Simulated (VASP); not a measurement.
BeCo under changes of volume

One of the cells (9.026 Å³/atom); the others are scaled copies at fixed shape and fractional positions:

```
Co Be
1.0
     2.62326    0.00000    0.00000
     0.00000    2.62326    0.00000
     0.00000    0.00000    2.62326
Co Be
1 1
Direct
  0.50000 0.50000 0.50000
  0.00000 0.00000 0.00000
```

```yaml
Program: VASP 6.6.1
Functional: PBE
Potentials_or_basis: VASP PAW PBE potentials, release 64 (Co, Be)
Cutoff: 520 eV
k_mesh: 10 × 10 × 10
Occupations: fermi-dirac, width 0.05 eV
Spin: collinear spin, ferromagnetic start
Starting_moments: "[2.0, 0.0] μB"
```

```tsv
volume (Å³/atom)	energy over the lowest point (meV/atom)	pressure (GPa)	moment (μB per cell)
8.318	11.45	9.9	0.30
8.495	3.23	5.2	0.33
8.672	0.00	0.9	0.36
9.026	6.51	-6.4	0.43
9.203	15.42	-9.5	0.45
9.380	?	?	?
```

Question: What does the run at 9.380 Å³/atom give?

Answer: Energy over the lowest point 27.61 meV/atom; pressure -12.4 GPa; moment 0.47 μB per cell.

Worked out: A Birch-Murnaghan fit of order 3 (a polynomial in V^(-2/3)) to the other rows has its minimum at 8.71 Å³/atom with B0 = V·E''(V) = 195 GPa and B' = 4.2. It gives 27.60 meV/atom at 9.380 Å³/atom, against the run's 27.61, and -dE/dV = -12.4 GPa, against -12.4. A straight line through the other rows of the moment, of slope 0.175 μB per Å³/atom, extrapolates to 0.49 μB, against the run's 0.47.

Energies are extrapolated to zero smearing.

Time and hardware: 6 timed runs behind this (PBE equation of state; inputs of 2 atoms) needed 22 to 33 s of wall time each (median 31 s), on one MPI rank of Intel Xeon Platinum 8559C (Emerald Rapids). Launch command: `mpirun -np 1 vasp_std > vasp.out`. The hosts were shared, so the times are rough.
